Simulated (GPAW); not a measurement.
Input of a GPAW 26.7.0 run:

Contents of run.py:

```python
from ase.filters import FrechetCellFilter
from ase.io import read, write
from ase.optimize import BFGS
from gpaw import GPAW, PW

atoms = read('Pt.xyz')

calc = GPAW(mode=PW(600),
            xc='PBE',
            kpts={'size': (12, 12, 12), 'gamma': True},
            occupations={'name': 'fermi-dirac', 'width': 0.05},
            nbands=17,
            convergence={'density': 1e-05, 'forces': 0.0001},
            maxiter=150,
            txt='gpaw.txt')
atoms.calc = calc
opt = BFGS(FrechetCellFilter(atoms), trajectory='relax.traj', logfile='-')
done = opt.run(fmax=0.02, steps=40)
calc.write('gs.gpw')
write('result.traj', atoms)
print('Converged:', done)
print('Cell:', atoms.cell.cellpar().round(4))
print('Volume:', round(atoms.get_volume(), 4))
print(atoms.get_scaled_positions().round(5))
```

The input Pt.xyz:

```xyz
1
Lattice="0.0000000000 1.9609000000 1.9609000000 1.9609000000 0.0000000000 1.9609000000 1.9609000000 1.9609000000 0.0000000000" Properties=species:S:1:pos:R:3 pbc="T T T"
Pt     0.0000000000      0.0000000000      0.0000000000
```

Potentials or basis: GPAW PAW data sets (gpaw-data 1.2.1), pw.

Command:

```sh
$ OMP_NUM_THREADS=1 python run.py
```

(1) Estimate the relaxed cell.

(2) Predict the relaxed volume.

Answers

(1) a = 2.807 Å, b = 2.807 Å, c = 2.807 Å, α = 60.00°, β = 60.00°, γ = 60.00°.

(2) 15.64 Å³/atom.

Caveat: the real-space grid changes only in steps as the cell moves.

Cost: the PBE cell relaxation behind this took 29 s on one thread of Arm Neoverse V1. The host was shared, so the time is rough.
